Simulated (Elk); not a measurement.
## Changing the Hamiltonian for MgCl₂

```
CELL_PARAMETERS angstrom
3.64100 0.00000 0.00000
-1.82050 3.15320 0.00000
0.00000 0.00000 5.92700
ATOMIC_POSITIONS crystal
Mg 0.00000 0.00000 0.00000
Cl 0.33333 0.66667 0.23000
Cl 0.66667 0.33333 0.77000
```

Atom numbers follow the list: Mg1, Cl2, Cl3.

Conventional cell: a = 3.641 Å, b = 3.641 Å, c = 5.927 Å, α = 90.00°, β = 90.00°, γ = 120.00°. Around Mg (atom 1) lie 6 Cl at 2.51 Å. Cl (atom 2) is surrounded by 3 Mg at 2.51 Å.

The cell comes from COD entry 8103685, which wasn't checked; take it as a given geometry.

All numbers below come from Elk 11.2.3 with local patches, DFT, PBE, all-electron APW+lo, Dirac cores, scalar-relativistic bands.

Settings: a Γ-centred 9×9×5 k mesh, Fermi–Dirac smearing of 0.0136 eV, R·Kmax = 8 on the mean sphere radius, lmax = 10, no spin polarisation; Elk's stock basis has no local orbital for empty d or f shells, so empty levels can lie too high; no run of a second program bears this one out, and levels, gaps and moments can depend on Elk's basis and start.

Sphere radii are held at Mg 2.18, Cl 2.18 bohr in all runs.

```
                      run  gap on the k mesh (eV)  sphere charge Mg1 (e)  sphere charge Cl2 (e)
               base (PBE)                    5.56                 10.443                 15.671
   spin-orbit coupling on                    5.55                 10.443                 15.671
TB-mBJ exchange potential                       ?                      ?                      ?
```

Question: Give the missing entry: row "TB-mBJ exchange potential", column "sphere charge Cl2 (e)".

Answer: 15.850.

Question: Fill in "sphere charge Mg1 (e)" for the row "TB-mBJ exchange potential".

Answer: 10.344.

Question: Give the missing entry: row "TB-mBJ exchange potential", column "gap on the k mesh (eV)".

Answer: 7.99.

TB-mBJ is a potential without an energy functional, made for band gaps.

Run times: 3 timed runs behind this (inputs of 3 atoms) took 58 s to 4.4 min of wall time each, on one thread (processor not recorded).
